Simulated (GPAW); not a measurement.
A run of GPAW 26.7.0:

Contents of run.py:

```python
from ase import Atoms
from ase.calculators.mixing import SumCalculator
from ase.filters import FrechetCellFilter
from ase.io import write
from ase.optimize import BFGS
from dftd4.ase import DFTD4
from gpaw import GPAW, PW, setup_paths

setup_paths.insert(0, '.')

atoms = Atoms(['W', 'Ta'],
              cell=[[1.61412879, -2.3070255, 0.0],
                    [1.61412879, 2.3070255, 0.0],
                    [0.0, 0.0, 4.52139841]],
              scaled_positions=[[0.5, 0.5, 0.5],
                                [0.0, 0.0, 0.0]],
              pbc=True)

calc = GPAW(mode=PW(600),
            xc='PBEsol',
            kpts={'size': (7, 7, 5), 'gamma': True},
            occupations={'name': 'fermi-dirac', 'width': 0.05},
            nbands=26,
            convergence={'density': 1e-05, 'forces': 0.0001},
            maxiter=150,
            txt='gpaw.txt')
atoms.calc = SumCalculator([calc, DFTD4(method='pbesol')])
opt = BFGS(FrechetCellFilter(atoms), trajectory='relax.traj', logfile='-')
done = opt.run(fmax=0.02, steps=60)
calc.write('gs.gpw')
write('result.traj', atoms)
print('Converged:', done)
print('Cell:', atoms.cell.cellpar().round(4))
print('Volume:', round(atoms.get_volume(), 4))
print(atoms.get_scaled_positions().round(5))
```

Potentials or basis: PAW data sets generated in the run's folder for this functional, pw.

Launch:

```bash
$ gpaw-setup -f PBEsol Ta W
$ OMP_NUM_THREADS=1 python run.py
```

Hardware: 1 thread of Intel(R) Xeon(R) 6975P-C (Granite Rapids), with other jobs on the host.

**Question.** Estimate the wall time of this run.

**Answer.** Wall time 57 s on 1 thread of Intel(R) Xeon(R) 6975P-C (Granite Rapids) (shared host), peak memory 0.23 GiB. Counts: scf iterations 46, plane waves 1144, bands 26, k points 48, ion steps 5.
